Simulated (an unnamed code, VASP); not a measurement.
**CoH: VASP beside the unnamed code**

```
CELL_PARAMETERS angstrom
0.00000 1.85517 1.85517
1.85517 0.00000 1.85517
1.85517 1.85517 0.00000
ATOMIC_POSITIONS crystal
Co 0.00000 0.00000 0.00000
H 0.50000 0.50000 0.50000
```

Change from the starting cell: volume scaled by 1.02.

Alike in both runs: task single point; functional PBE; k mesh 12 × 12 × 12; occupations fermi-dirac, width 0.05 eV; collinear spin, ferromagnetic start.

```csv
,VASP,unnamed code
version,VASP 6.6.1,unnamed code
potentials or method,"VASP PAW PBE potentials, release 64 (Co, H)",unnamed-code PAW
plane-wave cutoff (eV),520,420
valence electrons in the cell,10,18
```

The unnamed code gave:

- gap on the k mesh at the Fermi level (eV): none
- pressure (GPa): -1.5
- net moment per atom (μB): 0.59
- size of the moment on the site where the two differ most (μB): 1.18

**Question.** Which values does VASP return?

**Answer.** gap on the k mesh at the Fermi level (eV): none; pressure (GPa): -1.9; net moment per atom (μB): 0.59; size of the moment on the site where the two differ most (μB): 1.21.

Site moments also hang on the region over which each program counts them. A gap of «none» marks a metal or a gap that the smearing closes. The two sets of potentials don't hold the same shells in valence.

Caveats: the pressure holds a Pulay correction of +0.3 GPa for the finite cutoff (unnamed code).

Time and hardware:

- unnamed code: 1.4 s of wall time on 2 threads of an Arm Neoverse V2, started by `dft run input.yaml --threads 2 --pin off --max-ram 5120MiB --backend cpu --events-out ev --progress --plain --runs-dir out`.

Each run was timed once on a shared host, so it is rough. A run may also have computed things that aren't shown. The unnamed code was a development build. These times show the scale of the cost.
